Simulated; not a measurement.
# TiO2: a single-point run

The task is a single point on TiO2 that gives the gradients at the nuclei.

Method: DFT, PBE, plane-wave PAW, default files, scalar-relativistic, frozen cores.

**1. The structure to begin with**

It takes space group I4/m (No. 87, tetragonal). The conventional cell has a = 10.195 Å, b = 10.195 Å, c = 2.967 Å, α = 90.00°, β = 90.00°, γ = 90.00°. Around Ti (site symmetry m) lie 6 O at 1.89 to 2.06 Å. Around O (site symmetry m) lie 3 Ti at 1.89 to 2.01 Å. O (site symmetry m) has 3 Ti at 1.92 to 2.06 Å as nearest neighbours.

As a file:

```
CELL_PARAMETERS angstrom
-5.09744 5.09744 1.48372
5.09744 -5.09744 1.48372
5.09744 5.09744 -1.48372
ATOMIC_POSITIONS crystal
Ti 0.64445 0.17259 0.81704
Ti 0.17259 0.35555 0.52813
Ti 0.82741 0.64445 0.47187
Ti 0.35555 0.82741 0.18296
O 0.83626 0.45898 0.29525
O 0.45898 0.16374 0.62272
O 0.54102 0.83626 0.37728
O 0.16374 0.54102 0.70475
O 0.15661 0.79096 0.94757
O 0.79096 0.84339 0.63436
O 0.84339 0.20904 0.05243
O 0.20904 0.15661 0.36564
```

**2. Running it**

input.yaml reads:

```yaml
crystal:
  lattice:
    - [-5.097444405, 5.097444405, 1.48372277]
    - [5.097444405, -5.097444405, 1.48372277]
    - [5.097444405, 5.097444405, -1.48372277]
  atoms:
    - { symbol: Ti, position: [0.64445292, 0.17258691, 0.81703983] }
    - { symbol: Ti, position: [0.17258691, 0.35554708, 0.52813399] }
    - { symbol: Ti, position: [0.82741309, 0.64445292, 0.47186601] }
    - { symbol: Ti, position: [0.35554708, 0.82741309, 0.18296017] }
    - { symbol: O, position: [0.83626247, 0.45898473, 0.2952472] }
    - { symbol: O, position: [0.45898473, 0.16373753, 0.62272226] }
    - { symbol: O, position: [0.54101527, 0.83626247, 0.37727774] }
    - { symbol: O, position: [0.16373753, 0.54101527, 0.7047528] }
    - { symbol: O, position: [0.15660689, 0.79096421, 0.9475711] }
    - { symbol: O, position: [0.79096421, 0.84339311, 0.63435732] }
    - { symbol: O, position: [0.84339311, 0.20903579, 0.0524289] }
    - { symbol: O, position: [0.20903579, 0.15660689, 0.36564268] }
kpoints:
  mp_grid: { grid: [8, 8, 8] }
scf:
  occupations: { method: methfessel_paxton, width: 5.0 }
  max_iter: 80
hamiltonian:
  xc: pbe
  pseudopotentials: { kind: paw, frozen_core: stored }
output:
  forces: true
  stress: true
  populations: true
  efg: { quadrupole_moments_barn: { Ti: 0.247, O: -0.02558 } }
```

Command:

```sh
$ dft run input.yaml --threads 1 --pin off --max-ram 3072MiB --backend cpu --events-out ev --progress --plain --runs-dir out
```

Output:

```text
Warning: RAYON_NUM_THREADS=1 ignored (pool sized by the plan → 1); use --threads N
basis.fft_grid_basis auto: the FFT boxes are laid along the combinations [[1, 1, 0], [0, 1, 0], [0, 0, 1]] of the cell's own vectors, 2.967, 7.360 and 7.360 Å long. The dense box has 20×50×50 points. Along the cell's own vectors, as sized, it would have 50×50×50, 2.50 times as many. Of the 8 symmetry operations that the crystal satisfies within crystal.symmetry.tolerance (time reversal apart; of a slab, those that keep its plane) the dense box along the cell's own vectors carries 8, and the one as laid loses 6 of those. basis.fft_grid_basis: typed keeps the cell's own vectors: state it where this run's energies or levels are differenced outside the engine with another run's, or held beside a run that keeps those vectors.
band count auto-derived: 117 (N_el = 96.0; filled up to band 48; 60 by the electrons, moments and atoms)
Engine: dft, x86_64-unknown-linux-gnu
Pseudopotentials: kind: paw
Pseudopotential: Ti, paw, valence charge 12, recommended cutoff 420 eV (normal), Ti.paw
Pseudopotential: O, paw, valence charge 6, recommended cutoff 420 eV (normal), O.paw
Functional definition: PBE
  parameter kappa = 0.804
  parameter beta = 0.06672455060314922
  exchange = pbe_x(kappa = kappa, mu = beta*pi^2/3)
  correlation = pbe_c(beta = beta)
Crystal: 12 atoms, lattice volume = 154.212 Å³
Basis set: ecut = 420 eV, 2981 PW (Γ), FFT grids on a1+a2, a2, a3, exchange–correlation on 40×100×100 points (8 copies of the dense FFT grid, shifted against one another)
Bands: 117, of which v1, the nominal top of the filled ones, is band 48 counted from 1 (47 counted from 0)
Symmetry: 8 space group operations
Space group: I4/m (ITA 87), of the structure as read, at distance tolerance 5.4e-5 Å
k-points: 78 of 512
Non-local potential: Ti, projectors of the file, l = 0: 3, l = 1: 2, l = 2: 3, l = 3: 1
Non-local potential: O, projectors of the file, l = 0: 2, l = 1: 2, l = 2: 1
PAW form: soft (Blöchl's): semilocal exchange-correlation on the pseudo side does not see the compensation charge
PAW one-centre angular grid: Ti, 590 points (default); XC on 64 Gauss nodes
PAW one-centre angular grid: O, 110 points (default); XC on 64 Gauss nodes
Initial density: superposition of atomic densities (neutral atoms: chi_scale 0, normalization atom), corrected by the library's trained network
Initial wavefunctions: pseudopotential atomic-orbital guess
Functional: x = pbe(κ = 0.804, μ = 0.2195149727645171), c = pbe(β = 0.06672455060314922)
SCF iter   1: F=—  HF=-14547.923314 eV  |F-HF|=—  |Δ(HF+E_count)|=         —  Δρ=7.63e-2  dr2=1.10e1  ethr=1.77e-3  ⟨swp⟩=8.4  Hψ=49787  notcnv=0
preconditioner: auto → LDOS  [metal: Δε(μ)=2.597 eV  Ē_g=21.863 eV  σ=5.000 eV  W_gap=0.42  n_scr=32 (ndim 8)  ℏωp=23.9 eV  f_vac=0.196  D(μ)=6.34/eV (n_scr^D=52)  β→1.0]
SCF iter   2: F=—  HF=-14546.528481 eV  |F-HF|=—  |Δ(HF+E_count)|=    1.39e0  S|Δr|=    0.00e0  Δρ=1.72e-2  dr2=3.36e-1  ethr=1.77e-3  ⟨swp⟩=2.0  Hψ=15886  notcnv=0
SCF iter   3: F=—  HF=-14546.519970 eV  |F-HF|=—  |Δ(HF+E_count)|=   8.51e-3  S|Δr|=    0.00e0  Δρ=4.50e-3  dr2=2.85e-2  ethr=3.50e-4  ⟨swp⟩=2.0  Hψ=15141  notcnv=0
SCF iter   4: F=—  HF=-14546.514750 eV  |F-HF|=—  |Δ(HF+E_count)|=   5.22e-3  S|Δr|=    0.00e0  Δρ=8.38e-4  dr2=1.09e-3  ethr=2.97e-5  ⟨swp⟩=1.0  Hψ=9090  notcnv=0
SCF iter   5: F=—  HF=-14546.514548 eV  |F-HF|=—  |Δ(HF+E_count)|=   2.02e-4  S|Δr|=    0.00e0  Δρ=1.18e-4  dr2=1.70e-5  ethr=1.14e-6  ⟨swp⟩=2.1  Hψ=10312  notcnv=0
SCF iter   6: F=—  HF=-14546.514561 eV  |F-HF|=—  |Δ(HF+E_count)|=   1.34e-5  S|Δr|=    0.00e0  Δρ=2.46e-5  dr2=5.62e-7  ethr=1.77e-8  ⟨swp⟩=2.1  Hψ=13720  notcnv=0
SCF iter   7: F=-14546.514561 eV  HF=-14546.514561 eV  |F-HF|=9.08e-9  |Δ(HF+E_count)|=   3.89e-7  S|Δr|=    0.00e0  Δρ=6.31e-6  dr2=4.73e-8  ethr=1.04e-10  ⟨swp⟩=10.7  Hψ=43315  notcnv=0
SCF 1 converged in 7 iterations: F = -14546.514561 eV  dr2 = 4.73e-8
SCF converged after 7 iterations
Stability not checked: this state was not tested for a lower state beside it, because cold or Methfessel-Paxton smearing, or corrected tetrahedra, fill the levels in a way that the test cannot read (fill_not_monotonic; see scf.lower_state_search)
Free energy (F): -14546.514561 eV
Harris-Foulkes:  -14546.514561 eV  (|F-HF|=9.08e-9)
Internal energy: -14549.435348 eV  (E = F + TS)
E sigma→0 (E₀):  -14547.244758 eV
Entropy (-TS):   2.920787 eV (243.399 meV/atom)
Fermi energy:    6.993807 eV
Step filling:    the computed levels leave a gap of 3.5410 eV = 0.7 smearing widths at the electron count; against every level under it full and every level over it empty, smearing changes F+E_penalty+E_count by +8704.433 meV and its σ→0 estimate by +7974.237 meV
--- Per-component energies (eV) ---
  E_band       = -1047.864269
  E_kinetic    = 2498.578735
  E_local      = -10199.956382  (includes V_loc(G=0)·N_el)
  E_nonlocal   = 405.521321
  E_hartree    = 4226.505114
  E_xc         = -983.297532
  E_vxc        = -1245.151898  (∫ρ·V_xc dr)
  E_paw        = -5449.473298  (= ΣΔE_a)
  E_vpaw       = -959.890020  (= ΣTr[D̂ρ^β])
  E_aug_tail   = 0.020075  (compensation charges beyond the density's cutoff)
  E_ewald      = -5047.333381
  E_smearing   = 2.920787  (= −TS)
  E_closure    = -0.000000  (closes the sum)
  Σ components = -14546.514561   (vs F -14546.514561, Δ=0.00e0)
--- Forces (eV/Å), atoms counted from 1 ---
  atom   1  Ti    -0.71416912     0.36263690     0.00000000
  atom   2  Ti    -0.36263690    -0.71416912    -0.00000000
  atom   3  Ti     0.36263690     0.71416912     0.00000000
  atom   4  Ti     0.71416912    -0.36263690     0.00000000
  atom   5  O     -0.38943744     0.08432980     0.00000000
  atom   6  O     -0.08432980    -0.38943744     0.00000000
  atom   7  O      0.08432980     0.38943744    -0.00000000
  atom   8  O      0.38943744    -0.08432980     0.00000000
  atom   9  O      0.89727017    -0.00629902    -0.00000000
  atom  10  O      0.00629902     0.89727017     0.00000000
  atom  11  O     -0.89727017     0.00629902     0.00000000
  atom  12  O     -0.00629902    -0.89727017     0.00000000
  max |Σ_I F_I| component: 1.96e-16 eV/Å
--- Stress (GPa, compression-positive) ---
        7.352706      -0.000000      -0.000000
        0.000000       7.352706       0.000000
        0.000000       0.000000      11.213929
  P = ⅓ Tr σ = 8.6398 GPa (86.398 kbar)
--- PAW observables at the nuclei: V_zz in 10²¹ V/m², potentials from the cell's mean, atoms counted from 1 ---
  atom   1  Ti V_zz =    +2.622542   η = 0.8777   by run symmetry: allowed   C_q = +15.6630 MHz
            electrostatic potential = -2525.099572 V   contact ρ = none
  atom   2  Ti V_zz =    +2.622542   η = 0.8777   by run symmetry: allowed   C_q = +15.6630 MHz
            electrostatic potential = -2525.099572 V   contact ρ = none
  atom   3  Ti V_zz =    +2.622542   η = 0.8777   by run symmetry: allowed   C_q = +15.6630 MHz
            electrostatic potential = -2525.099572 V   contact ρ = none
  atom   4  Ti V_zz =    +2.622542   η = 0.8777   by run symmetry: allowed   C_q = +15.6630 MHz
            electrostatic potential = -2525.099572 V   contact ρ = none
  atom   5  O  V_zz =    +0.609167   η = 0.6063   by run symmetry: allowed   C_q = -0.3768 MHz
            electrostatic potential = -621.172637 V   contact ρ = none
  atom   6  O  V_zz =    +0.609167   η = 0.6063   by run symmetry: allowed   C_q = -0.3768 MHz
            electrostatic potential = -621.172637 V   contact ρ = none
  atom   7  O  V_zz =    +0.609167   η = 0.6063   by run symmetry: allowed   C_q = -0.3768 MHz
            electrostatic potential = -621.172637 V   contact ρ = none
  atom   8  O  V_zz =    +0.609167   η = 0.6063   by run symmetry: allowed   C_q = -0.3768 MHz
            electrostatic potential = -621.172637 V   contact ρ = none
  atom   9  O  V_zz =    +1.097316   η = 0.7491   by run symmetry: allowed   C_q = -0.6787 MHz
            electrostatic potential = -621.213853 V   contact ρ = none
  atom  10  O  V_zz =    +1.097316   η = 0.7491   by run symmetry: allowed   C_q = -0.6787 MHz
            electrostatic potential = -621.213853 V   contact ρ = none
  atom  11  O  V_zz =    +1.097316   η = 0.7491   by run symmetry: allowed   C_q = -0.6787 MHz
            electrostatic potential = -621.213853 V   contact ρ = none
  atom  12  O  V_zz =    +1.097316   η = 0.7491   by run symmetry: allowed   C_q = -0.6787 MHz
            electrostatic potential = -621.213853 V   contact ρ = none
--- Band table (eV; the first three rows and the last of 78) ---
  k-point 0: bands = ["-49.7619", "-49.7522", "-49.7267", "-49.7267", "-26.3187", "-26.2248", "-26.1070", "-26.1070", "-26.0782", "-25.9709", "-25.9709", "-25.9701", "-25.9348", "-25.9348", "-25.8972", "-25.8771", "-12.2332", "-11.5643", "-11.3648", "-11.3648", "-10.7588", "-10.6202", "-10.6202", "-10.5623", "1.0091", "1.0091", "1.2437", "1.5317", "1.6363", "1.8354", "2.1639", "2.1639", "2.4539", "2.5079", "2.6445", "2.8752", "2.8752", "3.6753", "4.0139", "4.0139", "4.2935", "4.3129", "4.3129", "4.4428", "4.8839", "5.0086", "5.0086", "5.0235", "9.1585", "9.1903", "9.1903", "9.2572", "9.5041", "9.5041", "9.7718", "9.8559", "9.8945", "10.1154", "10.1154", "10.9296", "12.0461", "12.2947", "12.2947", "12.8013", "12.9042", "13.0077", "13.0077", "13.0410", "13.7097", "15.4223", "16.0753", "16.0753", "17.6909", "17.8964", "18.6568", "18.6568", "19.0625", "20.9503", "21.1421", "21.1494", "21.1494", "23.3717", "23.5223", "23.7496", "23.7496", "24.8185", "25.2868", "25.2868", "25.5814", "26.5283", "27.6452", "27.6498", "27.6498", "28.0754", "28.1601", "28.1601", "28.3560", "28.5886", "29.0745", "29.0745", "29.5982", "29.5982", "29.7112", "30.2913", "30.2913", "30.5430", "30.7768", "31.2707", "31.9473", "31.9473", "33.1189", "33.3384", "33.6716", "34.0221", "34.0275", "34.1132", "34.1132"]
  k-point 1: bands = ["-49.7616", "-49.7527", "-49.7267", "-49.7266", "-26.3161", "-26.2306", "-26.1087", "-26.1018", "-26.0760", "-25.9797", "-25.9710", "-25.9639", "-25.9351", "-25.9348", "-25.8963", "-25.8777", "-12.2166", "-11.6192", "-11.3604", "-11.3330", "-10.7628", "-10.6378", "-10.6123", "-10.5460", "0.9849", "0.9887", "1.2522", "1.5151", "1.6804", "1.8431", "2.1606", "2.1629", "2.4581", "2.5089", "2.5716", "2.9108", "2.9996", "3.6392", "4.0074", "4.0111", "4.1283", "4.3218", "4.4462", "4.4650", "4.8692", "4.8697", "4.9851", "5.1528", "9.1506", "9.1519", "9.1968", "9.2867", "9.4880", "9.4926", "9.7928", "9.8032", "9.9055", "10.1210", "10.1867", "10.9182", "11.9800", "12.2882", "12.3891", "12.8747", "12.8962", "12.9840", "13.0133", "13.0630", "13.6637", "15.2648", "16.1113", "16.1535", "17.6204", "17.8751", "18.4122", "18.8346", "19.3341", "20.8145", "20.9543", "21.2345", "21.2977", "23.2616", "23.4686", "23.8277", "23.9677", "24.6391", "25.3426", "25.3921", "25.5923", "26.4878", "27.4747", "27.5585", "27.5814", "27.9158", "28.2257", "28.3717", "28.3965", "28.5961", "29.0849", "29.1286", "29.3778", "29.4315", "29.6825", "29.9752", "30.2410", "30.7971", "31.2028", "31.5684", "31.7924", "31.9759", "33.0152", "33.3848", "33.6424", "33.9266", "33.9717", "34.1739", "34.4338"]
  k-point 2: bands = ["-49.7607", "-49.7538", "-49.7267", "-49.7264", "-26.3084", "-26.2448", "-26.1120", "-26.0900", "-26.0708", "-25.9908", "-25.9712", "-25.9597", "-25.9359", "-25.9348", "-25.8937", "-25.8796", "-12.1686", "-11.7285", "-11.3488", "-11.2893", "-10.7672", "-10.6683", "-10.5959", "-10.5202", "0.9353", "0.9470", "1.2668", "1.4646", "1.7834", "1.8805", "2.1529", "2.1606", "2.4686", "2.4701", "2.5102", "3.0050", "3.2205", "3.5572", "3.9835", "3.9940", "4.0035", "4.2892", "4.4825", "4.5232", "4.7752", "4.8286", "4.9782", "5.2345", "9.0979", "9.1305", "9.2131", "9.3165", "9.4562", "9.4671", "9.7304", "9.8374", "9.9288", "10.1358", "10.3123", "10.8846", "11.8881", "12.2724", "12.5624", "12.8793", "12.9531", "13.0244", "13.0814", "13.0896", "13.5426", "14.8990", "16.2188", "16.3419", "17.3673", "17.7723", "18.2730", "19.1914", "19.7183", "20.5880", "20.7736", "21.3304", "21.3554", "23.1042", "23.4070", "24.0248", "24.1999", "24.4942", "25.3141", "25.5397", "25.7752", "26.3932", "27.1642", "27.4068", "27.5202", "27.7909", "28.1600", "28.2020", "28.5490", "28.6495", "28.7110", "29.1312", "29.2803", "29.3324", "29.5425", "30.0622", "30.5691", "30.8925", "31.4115", "31.8513", "31.9895", "32.0523", "32.8699", "33.3289", "33.6140", "33.9543", "33.9967", "34.2744", "34.8750"]
  k-point 77: bands = ["-49.7570", "-49.7570", "-49.7317", "-49.7219", "-26.2777", "-26.2777", "-26.1392", "-26.0653", "-26.0170", "-26.0170", "-26.0109", "-25.9448", "-25.9432", "-25.9248", "-25.8871", "-25.8871", "-11.9133", "-11.9133", "-11.5705", "-11.2605", "-10.7086", "-10.6038", "-10.6038", "-10.5084", "0.7110", "1.1872", "1.3516", "1.3516", "1.8550", "1.8550", "2.0542", "2.0657", "2.2389", "2.4957", "2.4957", "3.5516", "3.5626", "3.6447", "3.6447", "3.9738", "4.0153", "4.3529", "4.3529", "4.6777", "4.6777", "4.7474", "4.9371", "5.0823", "9.1381", "9.1516", "9.1702", "9.1797", "9.1797", "9.4967", "9.8191", "9.8191", "9.9591", "10.4961", "10.4961", "10.7209", "11.4866", "12.6924", "12.6924", "12.7902", "12.9372", "12.9732", "12.9732", "13.1610", "14.0768", "15.0586", "15.4257", "15.4257", "18.2105", "18.2105", "18.2757", "19.1978", "19.5798", "20.2439", "20.2439", "22.1403", "22.1805", "22.9904", "23.5477", "23.6748", "24.0011", "24.0011", "25.2407", "26.0452", "26.4206", "26.4206", "26.6446", "27.4806", "27.4806", "27.5992", "27.7770", "27.7770", "28.0501", "28.4168", "28.8119", "28.8119", "29.0403", "29.3803", "29.5671", "29.9655", "29.9655", "30.7531", "31.8408", "31.8408", "32.2407", "32.7754", "33.3038", "33.3038", "33.4217", "33.9831", "34.2692", "35.0204", "35.0204"]
--- Löwdin populations: 12 sites ---
  site symbol       q [e]
     0     Ti     10.7672
     1     Ti     10.7672
     2     Ti     10.7672
     3     Ti     10.7672
     4      O      6.6101
     5      O      6.6101
     6      O      6.6101
     7      O      6.6101
     8      O      6.5662
     9      O      6.5662
    10      O      6.5662
    11      O      6.5662
  spilling = 0.002353 (of n_electrons = 96.000000)
```

Run time: 89 s. Hardware: 1 thread of Intel Xeon Platinum 8259CL at 2.50GHz (Skylake/Cascade Lake), shared host; peak memory 1.2 GiB.

**3. Checking the result**

The run converged and reported no error. Convergence says nothing about whether the input makes sense.

Look at the input: scf.occupations.method is methfessel_paxton; scf.occupations.width is 5.0. A smearing of this width stands for electrons at many thousands of kelvin; it empties bonding states and fills antibonding ones.

To check: set scf.occupations.method to fermi_dirac and scf.occupations.width to 0.02.

**4. A check with that setting changed**

Other changes include scf.max_iter.

Changes to input.yaml since step 2:

```diff
@@ -21,4 +21,3 @@
 scf:
-  occupations: { method: methfessel_paxton, width: 5.0 }
-  max_iter: 80
+  occupations: { method: fermi_dirac, width: 0.02 }
 hamiltonian:
```

Command:

```sh
$ dft run input.yaml --threads 1 --pin off --max-ram 3072MiB --backend cpu --events-out ev --progress --plain --runs-dir out
```

From the output:

```text
[...]
Basis set: ecut = 420 eV, 2981 PW (Γ), FFT grids on a1+a2, a2, a3, exchange–correlation on 40×100×100 points (8 copies of the dense FFT grid, shifted against one another)
[...]
k-points: 78 of 512
[...]
SCF iter   1: F=—  HF=-14554.308669 eV  |F-HF|=—  |Δ(HF+E_count)|=         —  Δρ=3.88e-3  dr2=1.92e-2  ethr=1.77e-3  ⟨swp⟩=5.9  Hψ=18139  notcnv=0
preconditioner: auto → Resta (q_TF=auto, 2.521 Å⁻¹)  ε∞=7.4  [insulator: Δε(μ)=2.597 eV  Ē_g=9.458 eV  σ=0.020 eV  W_gap=1.00  n_scr=32 (ndim 8)  ℏωp=23.9 eV  f_vac=0.196  D(μ)=0.00/eV (n_scr^D=0)  ε∞_Penn≈7.4  vacuum switching on, ρ_ref=6.5e-3 e/Å³]
SCF iter   2: F=—  HF=-14554.311978 eV  |F-HF|=—  |Δ(HF+E_count)|=   3.31e-3  Δρ=2.16e-3  dr2=3.76e-3  ethr=2.00e-5  ⟨swp⟩=2.0  Hψ=7733  notcnv=0  defer=461
[...]
SCF iter   8: F=—  HF=-14554.312698 eV  |F-HF|=—  |Δ(HF+E_count)|=   1.32e-7  Δρ=6.19e-6  dr2=1.05e-7  ethr=1.56e-9  ⟨swp⟩=2.0  Hψ=6299  notcnv=0  defer=461
SCF iter   9: F=-14554.312698 eV  HF=-14554.312698 eV  |F-HF|=3.02e-10  |Δ(HF+E_count)|=   8.03e-9  Δρ=1.33e-6  dr2=4.93e-9  ethr=1.04e-10  ⟨swp⟩=10.0  Hψ=19195  notcnv=0
[...]
SCF converged after 9 iterations
Free energy (F): -14554.312698 eV
[...]
E sigma→0 (E₀):  -14554.312698 eV
Fermi energy:    6.736545 eV
[...]
  P = ⅓ Tr σ = 2.8867 GPa (28.867 kbar)
[...]
```

It took 47 s on 1 thread of Intel Xeon Platinum 8259CL at 2.50GHz (Skylake/Cascade Lake), shared host; peak memory 0.78 GiB.

The printed gradients, by site:

| site | atoms | first shell | V_zz (10²¹ V/m²) | η | C_Q (MHz) |
| --- | --- | --- | --- | --- | --- |
| Ti | 1, 2, 3, 4 | 6 O at 1.89–2.06 Å | 2.34 | 0.98 | 14.0 (⁴⁹Ti) |
| O5 | 5, 6, 7, 8 | 3 Ti at 1.89–2.01 Å | -1.94 | 0.04 | 1.20 (¹⁷O) |
| O9 | 9, 10, 11, 12 | 3 Ti at 1.92–2.06 Å | 0.78 | 0.13 | -0.485 (¹⁷O) |

C_Q = eQV_zz/h, which is 24.18 MHz for Q = 1 b and V_zz = 10²¹ V/m²; η = (V_xx − V_yy)/V_zz. Quadrupole moments are those of Pyykkö's year-2017 table.

```csv
run,ending,energy change,pressure (GPa),gap (eV),force (eV/Å),cycles,time
first try,converged,+589.0 meV/atom (σ→0),8.6,3.54,0.90,7,89 s
second try,converged,0,2.9,2.63,0.16,9,47 s
```

**5. Outcome**

| quantity | value |
| --- | --- |
| first try | converged, 7 SCF cycles |
| fault in the input | smearing far too wide |
| second try | converged, 9 SCF cycles |
| energy (zero set by the potentials) | -14554.3127 eV |
| pressure | 2.89 GPa |
| gap on the mesh | 2.63 eV |
| largest force | 0.164 eV/Å |
| largest V_zz in size | 2.34 × 10²¹ V/m² at Ti |

What this shows: Both runs converge, but the first lies +589.0 meV/atom from the second (σ→0 energies, a poor extrapolation at such a width); on mending, the pressure goes from 8.6 to 2.9 GPa, the gap on the mesh goes from 3.54 to 2.63 eV, the largest force goes from 0.90 to 0.16 eV/Å. The second, on usual settings, is the one to trust of the two, though its own convergence isn't tested here. The largest force in the second run is 0.164 eV/Å, so the atoms are not at their relaxed places.

The gaps are Kohn-Sham values of a semilocal functional, not quasiparticle or optical gaps. Such gaps usually fall short of the measured ones.
